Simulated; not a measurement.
# La2Co2Se2O3 (I4/mmm): magnetic orders compared

Aim: compare the state of La2Co2Se2O3 (I4/mmm) with parallel moments with one other state at the same geometry.

Computed with an electronic-structure code (DFT PBE+U (U_eff = 3.3 eV on Co 3d), scalar-relativistic, plane waves, PAW, unless a step's input says otherwise).

### 1 The system as given

The structure is tetragonal, space group I4/mmm (No. 139). The conventional cell has a = 4.103 Å, b = 4.103 Å, c = 18.747 Å, α = 90.00°, β = 90.00°, γ = 90.00°. La (site symmetry 4mm) has 4 O at 2.39 Å as nearest neighbours. Around Co (site symmetry mmm) lie 2 O at 2.05 Å and 4 Se at 2.72 Å. Se (site symmetry 4mm) has 4 Co at 2.72 Å as nearest neighbours. O (site symmetry -4m2) is surrounded by 4 La at 2.39 Å. O (site symmetry 4/mmm) has 4 Co at 2.05 Å as nearest neighbours.

As a file:

```cif
data_structure
_symmetry_space_group_name_H-M 'P 1'
_symmetry_Int_Tables_number 1
_cell_length_a 9.8124
_cell_length_b 9.8124
_cell_length_c 9.8124
_cell_angle_alpha 155.862
_cell_angle_beta 155.862
_cell_angle_gamma 34.398
_cell_volume 157.82
loop_
_atom_site_label
_atom_site_type_symbol
_atom_site_fract_x
_atom_site_fract_y
_atom_site_fract_z
_atom_site_occupancy
La1 La 0.68484 0.68484 0.00000 1
La2 La 0.31516 0.31516 0.00000 1
Co1 Co 0.00000 0.50000 0.50000 1
Co2 Co 0.50000 0.00000 0.50000 1
Se1 Se 0.09553 0.09553 0.00000 1
Se2 Se 0.90447 0.90447 0.00000 1
O1 O 0.25000 0.75000 0.50000 1
O2 O 0.75000 0.25000 0.50000 1
O3 O 0.50000 0.50000 0.00000 1
```

An earlier run at PBE+U (U_eff = 3.3 eV on Co 3d) left this cell at 17.536 Å³/atom and 0.02 GPa (6×6×6 mesh).

### 2 Coarse mesh, to find the state of the open shells

Contents of input.yaml:

```yaml
crystal:
  lattice:
    - [-2.0516286306, 2.0516286306, 9.3735795754]
    - [2.0516286306, -2.0516286306, 9.3735795754]
    - [2.0516286306, 2.0516286306, -9.3735795754]
  atoms:
    - { symbol: La, position: [0.6848383282, 0.6848383282, 0.0] }
    - { symbol: La, position: [0.3151616718, 0.3151616718, 0.0] }
    - { symbol: Co, position: [0.0, 0.5, 0.5], spin: 3.0 }
    - { symbol: Co, position: [0.5, 0.0, 0.5], spin: -3.0 }
    - { symbol: Se, position: [0.0955323822, 0.0955323822, 0.0] }
    - { symbol: Se, position: [0.9044676178, 0.9044676178, 0.0] }
    - { symbol: O, position: [0.25, 0.75, 0.5] }
    - { symbol: O, position: [0.75, 0.25, 0.5] }
    - { symbol: O, position: [0.5, 0.5, 0.0] }
basis:
  ecutwfc: 420
  ecutrho_ratio: 4
kpoints:
  mp_grid: { grid: [5, 5, 5] }
hamiltonian:
  xc: pbe
  hubbard: { sites: [{ species: Co, l: d, u_eff: 3.3 }] }
scf:
  occupations: { method: gaussian, width: 0.05 }
output:
  forces: true
  stress: true
  eigenvalues: true
  populations: true
  hubbard: { sites: [{ species: La, l: f }, { species: Co, l: d }] }
magnetization:
  spin_polarized: true
```

Command:

```
$ dft run input.yaml --threads 4 --pin off --max-ram 10240MiB --backend cpu --events-out ev --progress --plain --runs-dir out
```

What it wrote:

```text
Warning: RAYON_NUM_THREADS=4 ignored (pool sized by the plan → 4); use --threads N
basis.fft_grid_basis auto: the FFT boxes are laid along the combinations [[1, 0, 1], [0, 1, 1], [0, 0, 1]] of the cell's own vectors, 4.103, 4.103 and 9.812 Å long. The dense box has 30×30×72 points. Along the cell's own vectors, as sized, it would have 72×72×72, 5.76 times as many. Of the 8 symmetry operations that the crystal satisfies within crystal.symmetry.tolerance (time reversal apart; of a slab, those that keep its plane) the dense box along the cell's own vectors carries 8, and the one as laid loses 6 of those. basis.fft_grid_basis: typed keeps the cell's own vectors: state it where this run's energies or levels are differenced outside the engine with another run's, or held beside a run that keeps those vectors.
La: projections on atomic orbitals take those of the free atom [Kr 4d10] 4f0 5s2 5p6 5d1 6s2, of charge +0.00 (hamiltonian.pseudopotentials.projection_atoms); the dataset's partial waves leave at most 1.9e-5 of an orbital's norm unspanned inside its sphere
Co: projections on atomic orbitals take those of the free atom [Ne] 3s2 3p6 3d7 4s2, of charge +0.00 (hamiltonian.pseudopotentials.projection_atoms); the dataset's partial waves leave at most 1.4e-6 of an orbital's norm unspanned inside its sphere
Se: projections on atomic orbitals take those of the free atom [Ar] 3d10 4s2 4p4, of charge +0.00 (hamiltonian.pseudopotentials.projection_atoms); the dataset's partial waves leave at most 2.3e-6 of an orbital's norm unspanned inside its sphere
O: projections on atomic orbitals take those of the free atom [He] 2s2 2p4, of charge +0.00 (hamiltonian.pseudopotentials.projection_atoms); the dataset's partial waves leave at most 1.9e-8 of an orbital's norm unspanned inside its sphere
Engine: dft, x86_64-unknown-linux-gnu
Pseudopotentials: kind: paw
Pseudopotential: La, paw, valence charge 11, recommended cutoff 420 eV (normal), La.paw
Pseudopotential: Co, paw, valence charge 17, recommended cutoff 420 eV (normal), Co.paw
Pseudopotential: Se, paw, valence charge 16, recommended cutoff 420 eV (normal), Se.paw
Pseudopotential: O, paw, valence charge 6, recommended cutoff 420 eV (normal), O.paw
Functional definition: PBE
  parameter kappa = 0.804
  parameter beta = 0.06672455060314922
  exchange = pbe_x(kappa = kappa, mu = beta*pi^2/3)
  correlation = pbe_c(beta = beta)
Crystal: 9 atoms, lattice volume = 157.820 Å³
Basis set: ecut = 420 eV, 3091 PW (Γ), FFT grids on a1+a3, a2+a3, a3, exchange–correlation on 60×60×144 points (8 copies of the dense FFT grid, shifted against one another)
Bands: 68, of which v1, the nominal top of the filled ones, is band 53 counted from 1 (52 counted from 0)
Symmetry: 8 space group operations
Space group: Immm (ITA 71), of the structure as read, at distance tolerance 5.4e-5 Å
Magnetic group: BNS 139.535 (UNI 1195), of the structure as read, at distance tolerance 5.4e-5 Å
k-points: 27 of 125
Non-local potential: La, projectors of the file, l = 0: 3, l = 1: 2, l = 2: 2, l = 3: 3
Non-local potential: Co, projectors of the file, l = 0: 3, l = 1: 2, l = 2: 3, l = 3: 1
Non-local potential: Se, projectors of the file, l = 0: 2, l = 1: 2, l = 2: 3, l = 3: 1
Non-local potential: O, projectors of the file, l = 0: 2, l = 1: 2, l = 2: 1
PAW form: soft (Blöchl's): semilocal exchange-correlation on the pseudo side does not see the compensation charge
PAW one-centre angular grid: La, 590 points (default); XC on 64 Gauss nodes
PAW one-centre angular grid: Co, 590 points (default); XC on 64 Gauss nodes
PAW one-centre angular grid: Se, 590 points (default); XC on 64 Gauss nodes
PAW one-centre angular grid: O, 110 points (default); XC on 64 Gauss nodes
Initial density: superposition of atomic densities (chi_scale 0.1, normalization cell, long waves kept (reshape's long-wave potential 0.18 eV rms))
Starting moments: Σ|m| = 6 μB on 2 of 9 sites
Starting magnetic order: altermagnet, d-wave, planar spin-momentum locking; spin-degenerate planes through Γ normal to [1 -1 0], [1 1 2] of the run's lattice
Initial wavefunctions: pseudopotential atomic-orbital guess
Functional: x = pbe(κ = 0.804, μ = 0.2195149727645171), c = pbe(β = 0.06672455060314922)
SCF iter   1: F=—  HF=-35401.450578 eV  |F-HF|=—  |Δ(HF+E_count)|=         —  Δρ=1.24e-1 (↑1.24e-1 ↓1.24e-1)  dr2=5.66e1  dr2_m=8.35e0  M=0.000 μB ∫|m|=2.935 μB  β_m=0.30  ethr=3.10e-3  ⟨swp⟩=5.6  Hψ=12271  notcnv=0  defer=2
preconditioner: auto → Kerker (q_TF=auto, 2.553 Å⁻¹)  [metal: Δε(μ)=0.014 eV  Ē_g=8.990 eV  σ=0.050 eV  W_gap=0.16  n_scr=50 (ndim 8)  ℏωp=24.0 eV  f_vac=0.000  D(μ)=5.58/eV (n_scr^D=42)]
spin=Collinear: Kerker preconditioning applied to the charge; magnetization (m = ρ↑ − ρ↓) channel mixes plain (no charge-response kernel on spin).
SCF iter   2: F=—  HF=-35399.132504 eV  |F-HF|=—  |Δ(HF+E_count)|=    2.32e0  Δρ=5.50e-2 (↑5.50e-2 ↓5.50e-2)  dr2=1.11e1  dr2_m=7.11e-1  M=0.000 μB ∫|m|=5.663 μB  β_m=1.00  ethr=3.10e-3  ⟨swp⟩=3.9  Hψ=9672  notcnv=0  defer=200
SCF iter   3: F=—  HF=-35398.516060 eV  |F-HF|=—  |Δ(HF+E_count)|=   6.16e-1  Δρ=2.16e-2 (↑2.16e-2 ↓2.16e-2)  dr2=2.13e0  dr2_m=5.16e-2  M=-0.000 μB ∫|m|=5.378 μB  β_m=0.30  ethr=3.10e-3  ⟨swp⟩=2.7  Hψ=7540  notcnv=0  defer=488
SCF iter   4: F=—  HF=-35398.827453 eV  |F-HF|=—  |Δ(HF+E_count)|=   3.11e-1  Δρ=1.38e-2 (↑1.38e-2 ↓1.35e-2)  dr2=8.62e-1  dr2_m=1.23e-1  M=0.006 μB ∫|m|=5.133 μB  β_m=0.30  ethr=2.01e-3  ⟨swp⟩=3.0  Hψ=5998  notcnv=0  defer=526
SCF iter   5: F=—  HF=-35399.007458 eV  |F-HF|=—  |Δ(HF+E_count)|=   1.80e-1  Δρ=1.10e-2 (↑9.43e-3 ↓1.10e-2)  dr2=3.07e-1  dr2_m=7.95e-2  M=-0.068 μB ∫|m|=5.206 μB  β_m=1.00  ethr=8.13e-4  ⟨swp⟩=3.5  Hψ=4365  notcnv=0  defer=530
SCF iter   6: F=—  HF=-35399.299459 eV  |F-HF|=—  |Δ(HF+E_count)|=   2.92e-1  Δρ=1.43e-2 (↑9.81e-3 ↓1.43e-2)  dr2=4.59e-1  dr2_m=8.97e-2  M=0.134 μB ∫|m|=5.353 μB  β_m=0.30  ethr=2.90e-4  ⟨swp⟩=3.3  Hψ=7256  notcnv=0  defer=522
SCF iter   7: F=—  HF=-35399.610860 eV  |F-HF|=—  |Δ(HF+E_count)|=   3.11e-1  Δρ=1.18e-2 (↑1.14e-2 ↓1.18e-2)  dr2=3.84e-1  dr2_m=8.95e-2  M=0.001 μB ∫|m|=5.466 μB  β_m=1.00  ethr=2.90e-4  ⟨swp⟩=2.7  Hψ=4612  notcnv=0  defer=524
SCF iter   8: F=—  HF=-35399.935807 eV  |F-HF|=—  |Δ(HF+E_count)|=   3.25e-1  Δρ=1.59e-2 (↑1.08e-2 ↓1.59e-2)  dr2=5.25e-1  dr2_m=4.97e-2  M=-0.041 μB ∫|m|=5.262 μB  β_m=0.30  ethr=2.90e-4  ⟨swp⟩=3.4  Hψ=7443  notcnv=0  defer=524
SCF iter   9: F=—  HF=-35399.988782 eV  |F-HF|=—  |Δ(HF+E_count)|=   5.30e-2  Δρ=3.31e-3 (↑3.31e-3 ↓3.11e-3)  dr2=5.41e-2  dr2_m=6.08e-3  M=0.000 μB ∫|m|=5.450 μB  β_m=1.00  ethr=2.90e-4  ⟨swp⟩=2.9  Hψ=5754  notcnv=0  defer=546
SCF iter  10: F=—  HF=-35400.096463 eV  |F-HF|=—  |Δ(HF+E_count)|=   1.08e-1  Δρ=2.95e-3 (↑2.81e-3 ↓2.95e-3)  dr2=6.88e-2  dr2_m=1.10e-3  M=0.000 μB ∫|m|=5.481 μB  β_m=1.00  ethr=5.11e-5  ⟨swp⟩=2.0  Hψ=4070  notcnv=0  defer=546
[... 6 lines left out ...]
spin-set hold released at iteration 15 (site moments contracting): the magnetisation degrees of freedom join the quasi-Newton model from the next iteration; the mixer history was flushed
[... 19 lines left out ...]
SCF iter  30: F=—  HF=-35398.987281 eV  |F-HF|=—  |Δ(HF+E_count)|=         —  Δρ=1.78e-2 (↑1.78e-2 ↓7.62e-6)  dr2=5.17e-1  dr2_m=1.14e-1  M=-0.000 μB ∫|m|=5.355 μB  ethr=4.72e-5  ⟨swp⟩=2.3  Hψ=4561  notcnv=0  defer=254
Mixer restart at iter 30: flushing history
SCF iter  31: F=—  HF=-35400.241166 eV  |F-HF|=—  |Δ(HF+E_count)|=         —  Δρ=8.77e-6 (↑8.53e-6 ↓8.77e-6)  dr2=4.00e-7  dr2_m=1.52e-8  M=0.000 μB ∫|m|=5.495 μB  β_m=0.67  ethr=2.52e-10  ⟨swp⟩=3.2  Hψ=9303  notcnv=0  defer=204
SCF iter  32: F=—  HF=-35400.241166 eV  |F-HF|=—  |Δ(HF+E_count)|=   1.74e-8  Δρ=7.08e-6 (↑6.34e-6 ↓7.08e-6)  dr2=1.51e-7  dr2_m=4.52e-9  M=0.000 μB ∫|m|=5.495 μB  β_m=0.57  ethr=2.52e-10  ⟨swp⟩=2.0  Hψ=7123  notcnv=0  defer=202
SCF iter  33: F=-35400.241166 eV  HF=-35400.241166 eV  |F-HF|=3.08e-8  |Δ(HF+E_count)|=   3.12e-8  Δρ=2.12e-6 (↑2.12e-6 ↓2.05e-6)  dr2=4.49e-8  dr2_m=1.42e-9  M=0.000 μB ∫|m|=5.495 μB  ethr=9.43e-11  ⟨swp⟩=12.5  Hψ=22485  notcnv=0
SCF 1 converged in 33 iterations: F = -35400.241166 eV  dr2 = 4.49e-8
Symmetry: 4 space group operations
k-points: 39 of 125
Initial density: read from a saved state, or passed on in memory by an earlier SCF of this step, an earlier step, the calling program or the single point that the run made first
Starting moments: Σ|m| = 6 μB on 2 of 9 sites; this step starts from the density that it was given
Initial wavefunctions: those read from a saved state, or passed on in memory by an earlier step or the calling program
iter 1 solved again at ethr=4.24e-11 eV; its pass at ethr=9.43e-7 eV (dr2=4.49e-8 eV) is discarded
SCF iter   1: F=—  HF=-35400.241166 eV  |F-HF|=—  |Δ(HF+E_count)|=         —  Δρ=2.12e-6 (↑2.12e-6 ↓2.05e-6)  dr2=4.49e-8  dr2_m=1.42e-9  M=0.000 μB ∫|m|=5.495 μB  ethr=4.24e-11  ⟨swp⟩=1.0  Hψ=22692  notcnv=0
preconditioner: auto → Resta (q_TF=auto, 2.553 Å⁻¹)  ε∞=6.4  [insulator: Δε(μ)=1.499 eV  Ē_g=10.290 eV  σ=0.050 eV  W_gap=1.00  n_scr=50 (ndim 8)  ℏωp=24.0 eV  f_vac=0.000  D(μ)=0.00/eV (n_scr^D=0)  ε∞_Penn≈6.4]
spin=Collinear: Resta preconditioning applied to the charge; magnetization (m = ρ↑ − ρ↓) channel mixes plain (no charge-response kernel on spin).
SCF iter   2: F=—  HF=-35400.241166 eV  |F-HF|=—  |Δ(HF+E_count)|=   4.34e-8  Δρ=1.09e-5 (↑6.68e-6 ↓1.09e-5)  dr2=3.95e-7  dr2_m=2.21e-8  M=0.000 μB ∫|m|=5.495 μB  ethr=9.43e-7  ⟨swp⟩=1.0  Hψ=14430  notcnv=0
SCF iter   3: F=—  HF=-35400.241166 eV  |F-HF|=—  |Δ(HF+E_count)|=   4.10e-8  Δρ=1.39e-6 (↑1.28e-6 ↓1.39e-6)  dr2=3.36e-8  dr2_m=8.51e-10  M=0.000 μB ∫|m|=5.495 μB  ethr=9.43e-11  ⟨swp⟩=1.7  Hψ=11479  notcnv=0
SCF iter   4: F=-35400.241166 eV  HF=-35400.241166 eV  |F-HF|=5.17e-10  |Δ(HF+E_count)|=   3.59e-9  Δρ=4.79e-7 (↑3.44e-7 ↓4.79e-7)  dr2=5.74e-10  dr2_m=3.99e-11  M=0.000 μB ∫|m|=5.495 μB  ethr=3.45e-11  ⟨swp⟩=1.0  Hψ=11114  notcnv=0
an SCF along what the orbitals of the run's state read of its open shells (or to have them read: on a GPU, or by another smearing), with 4 of the crystal's symmetry operations given up (39 k-points in place of 27), reached no lower state that the run goes on to. This is no proof of a minimum
SCF converged after 33 iterations
Magnetization: 0.0000 μB (53.0000 up, 53.0000 down)
Absolute magnetization: 5.4979 μB (∫|ρ↑−ρ↓|, with the PAW one-centre terms)
Spin contamination: 2.9618 ħ² per cell (⟨S²⟩ above its minimum at these occupations)
Per-site moments (μB) at R_I (Å): [(2.314621946404053e-9, 0.9849578734008678), (2.314622028034524e-9, 0.9849578734008678), (2.422377027081491, 0.8462968101224999), (-2.4223778946661287, 0.8462968101224999), (2.3184379734150018e-7, 1.1233883355696423), (2.3184379724837134e-7, 1.1233883355696423), (8.33758455751087e-9, 0.9849578734008678), (8.337584508263845e-9, 0.9849578734008678), (5.218335627321103e-7, 0.8462968101224999)]
Free energy (F): -35400.241166 eV
Harris-Foulkes:  -35400.241166 eV  (|F-HF|=3.08e-8)
Internal energy: -35400.241166 eV  (E = F + TS)
E sigma→0 (E₀):  -35400.241166 eV
Fermi energy:    11.364670 eV
--- Per-component energies (eV) ---
  E_band       = -1463.147905
  E_kinetic    = 2033.610442
  E_local      = -16496.421257  (includes V_loc(G=0)·N_el)
  E_nonlocal   = 73.572833
  E_hartree    = 7453.473286
  E_xc         = -1021.496432
  E_vxc        = -1177.489797  (∫ρ·V_xc dr)
  E_hubbard    = 1.393209  (on-site DFT+U / exact-exchange correction)
  E_vhub       = -21.548587  (the Hubbard potential's part of the band-sum identity)
  E_paw        = -18167.476810  (= ΣΔE_a)
  E_vpaw       = -781.808011  (= ΣTr[D̂ρ^β])
  E_aug_tail   = 0.006236  (compensation charges beyond the density's cutoff)
  E_ewald      = -9276.902672
  E_smearing   = -0.000000  (= −TS)
  E_closure    = 0.000000  (closes the sum)
  Σ components = -35400.241166   (vs F -35400.241166, Δ=0.00e0)
--- Forces (eV/Å), atoms counted from 1 ---
  atom   1  La     0.00000000     0.00000000    -0.04464448
  atom   2  La    -0.00000000     0.00000000     0.04464448
  atom   3  Co     0.00000000     0.00000000    -0.00000000
  atom   4  Co     0.00000000     0.00000000     0.00000000
  atom   5  Se     0.00000000     0.00000000    -0.10308912
  atom   6  Se    -0.00000000     0.00000000     0.10308912
  atom   7  O      0.00000000     0.00000000     0.00000035
  atom   8  O     -0.00000000     0.00000000    -0.00000035
  atom   9  O      0.00000000     0.00000000    -0.00000000
  max |Σ_I F_I| component: 1.39e-17 eV/Å
--- Stress (GPa, compression-positive) ---
       -0.137612      -0.000000       0.000000
       -0.000000      -0.137612      -0.000000
        0.000000      -0.000000      -0.590804
  P = ⅓ Tr σ = -0.2887 GPa (-2.887 kbar)
--- Band table (eV; the first three rows and the last of 54) ---
  k-point 0 ↑: bands = ["-85.9717", "-82.8953", "-49.5734", "-49.4859", "-48.6576", "-46.3781", "-46.2580", "-46.0566", "-35.7894", "-35.7894", "-35.7877", "-35.7870", "-35.7864", "-35.7862", "-35.7837", "-35.7836", "-35.7821", "-35.7819", "-20.6069", "-20.4096", "-7.5698", "-7.0998", "-6.2767", "-4.4520", "-4.4502", "-4.1663", "-3.9993", "-3.9974", "-2.9550", "-1.4211", "-1.0900", "5.5915", "5.6007", "5.6188", "6.5811", "6.6014", "6.6782", "6.6931", "6.8178", "7.1686", "7.3720", "7.3849", "7.9545", "7.9773", "8.4607", "8.5084", "8.5096", "8.8899", "9.2481", "9.9702", "9.9813", "10.2225", "10.3113", "12.4283", "12.7887", "12.9385", "13.1984", "13.5882", "13.8751", "14.1079", "14.3654", "14.3666", "14.3771", "14.3780", "14.3863", "14.3933", "14.4376", "14.5080"]
  k-point 1 ↑: bands = ["-85.9717", "-82.8953", "-49.5736", "-49.4859", "-48.6577", "-46.3781", "-46.2582", "-46.0568", "-35.7895", "-35.7894", "-35.7876", "-35.7870", "-35.7864", "-35.7862", "-35.7837", "-35.7837", "-35.7820", "-35.7818", "-20.5446", "-20.4143", "-7.6845", "-7.0861", "-6.9702", "-4.6406", "-4.2775", "-4.1189", "-4.0278", "-3.4748", "-2.5401", "-1.4300", "-1.0136", "5.1957", "5.3846", "5.6350", "5.6969", "6.0476", "6.6840", "7.2362", "7.2686", "7.3274", "7.4150", "7.5381", "7.8631", "7.9339", "8.1738", "8.6163", "8.8279", "8.9598", "8.9662", "9.3278", "9.7745", "10.0745", "10.1090", "12.4603", "12.7518", "13.1619", "13.9655", "14.0160", "14.1846", "14.2015", "14.2685", "14.3419", "14.3665", "14.3902", "14.3965", "14.4483", "14.4702", "14.5736"]
  k-point 2 ↑: bands = ["-85.9719", "-82.8955", "-49.5737", "-49.4858", "-48.6579", "-46.3780", "-46.2585", "-46.0568", "-35.7896", "-35.7893", "-35.7875", "-35.7869", "-35.7865", "-35.7863", "-35.7837", "-35.7837", "-35.7818", "-35.7817", "-20.4418", "-20.4225", "-7.8971", "-7.8328", "-6.7454", "-4.5289", "-4.3756", "-4.3065", "-4.2060", "-2.4842", "-2.3973", "-1.2170", "-0.9640", "4.1305", "4.7038", "5.1615", "5.8691", "5.9322", "6.6314", "6.9915", "7.0311", "7.4008", "7.8784", "7.9668", "8.1771", "8.2285", "8.3558", "8.4913", "8.5767", "8.8203", "8.9289", "9.2549", "9.3120", "9.7991", "10.5690", "12.7989", "12.8318", "13.1086", "14.0813", "14.1596", "14.1655", "14.2921", "14.3135", "14.3241", "14.3773", "14.4410", "14.4687", "14.5774", "14.5904", "14.6522"]
  k-point 26 ↓: bands = ["-85.9716", "-82.8953", "-49.5735", "-49.4859", "-48.6577", "-46.3781", "-46.2581", "-46.0568", "-35.7894", "-35.7894", "-35.7877", "-35.7870", "-35.7864", "-35.7863", "-35.7837", "-35.7836", "-35.7820", "-35.7818", "-20.5740", "-20.4138", "-7.6151", "-7.0315", "-6.7808", "-4.3923", "-4.2103", "-4.2051", "-4.0238", "-3.8940", "-2.7115", "-1.4709", "-1.0210", "5.2509", "5.3732", "5.6306", "5.6768", "6.1389", "6.9344", "7.2624", "7.2662", "7.4505", "7.4955", "7.6410", "7.9391", "7.9609", "8.2829", "8.5338", "8.5557", "8.8302", "8.8589", "9.7656", "10.0334", "10.0722", "10.4117", "12.3108", "12.6100", "12.7780", "13.5794", "13.9701", "14.1771", "14.2034", "14.2398", "14.3361", "14.3364", "14.3441", "14.3895", "14.4209", "14.4566", "14.4927"]
Occupation matrices written to <dir>
--- Löwdin populations: 9 sites ---
  site symbol       q [e]    m [muB]
     0     La     10.2153     0.0000
     1     La     10.2153     0.0000
     2     Co     15.9503     2.5632
     3     Co     15.9503    -2.5632
     4     Se     16.6358     0.0000
     5     Se     16.6358     0.0000
     6      O      6.5060     0.0000
     7      O      6.5060     0.0000
     8      O      7.0171     0.0000
  spilling = 0.003474 (of n_electrons = 106.000000)
--- Occupation matrices: 4 shells (run DFT+U table (all-electron-ortho-atomic); ε = 5.19e-3) ---
  La0 f_4F: site group C4v (4mm)
  La0 f_4F up     Tr n = 0.1342  λ = 0.012 0.012 0.018 0.021 0.021 0.021 0.030  [2× yz2 0.46 E(1.00) | 4× xyz 0.25 E(0.50) | z(x2-y2) 1.00 B1(1.00)]
  La0 f_4F dn     Tr n = 0.1342  λ = 0.012 0.012 0.018 0.021 0.021 0.021 0.030  [2× xz2 0.46 E(1.00) | 4× xyz 0.25 E(0.50) | z(x2-y2) 1.00 B1(1.00)]
  La1 f_4F: site group C4v (4mm)
  La1 f_4F up     Tr n = 0.1342  λ = 0.012 0.012 0.018 0.021 0.021 0.021 0.030  [2× yz2 0.46 E(1.00) | 4× xyz 0.25 E(0.50) | z(x2-y2) 1.00 B1(1.00)]
  La1 f_4F dn     Tr n = 0.1342  λ = 0.012 0.012 0.018 0.021 0.021 0.021 0.030  [2× xz2 0.46 E(1.00) | 4× xyz 0.25 E(0.50) | z(x2-y2) 1.00 B1(1.00)]
  Co2 d_3D: site group D2h (mmm)
  Co2 d_3D up     Tr n = 4.9652  λ = 0.985 0.994 0.994 0.994 0.999  [x2-y2 0.71 Ag(1.00) | 4× xz 0.25 Ag(0.25)]
  Co2 d_3D dn     Tr n = 2.4090  λ = 0.071 0.181 0.183 0.984 0.991  [yz 1.00 B2g(1.00) | 2× xz 0.50 Ag(0.50) | z2 0.94 Ag(1.00) | xy 1.00 B1g(1.00)]
  Co3 d_3D: site group D2h (mmm)
  Co3 d_3D up     Tr n = 2.4090  λ = 0.071 0.181 0.183 0.984 0.991  [xz 1.00 B2g(1.00) | 2× yz 0.50 Ag(0.50) | z2 0.94 Ag(1.00) | xy 1.00 B1g(1.00)]
  Co3 d_3D dn     Tr n = 4.9652  λ = 0.985 0.994 0.994 0.994 0.999  [x2-y2 0.71 Ag(1.00) | 4× xz 0.25 Ag(0.25)]
  Tr n, λ and their labels are of the run-group-symmetrised matrices; stabiliser: 16 of 32 elements of G0×{1,Θ} (closed), max defect 1.5e-6 at τ = 1.1e-3
```

Run time: 92 s. Hardware: 4 threads of Intel Xeon Platinum 8259CL at 2.50GHz (Skylake/Cascade Lake), shared host; peak memory 2.6 GiB.

Read off: volume 17.536 Å³/atom, pressure -0.29 GPa, gap on the mesh 1.50 eV, moments in the atoms' spheres Co 2.42, -2.42 μB.

(Continued in part 2 of 3.)
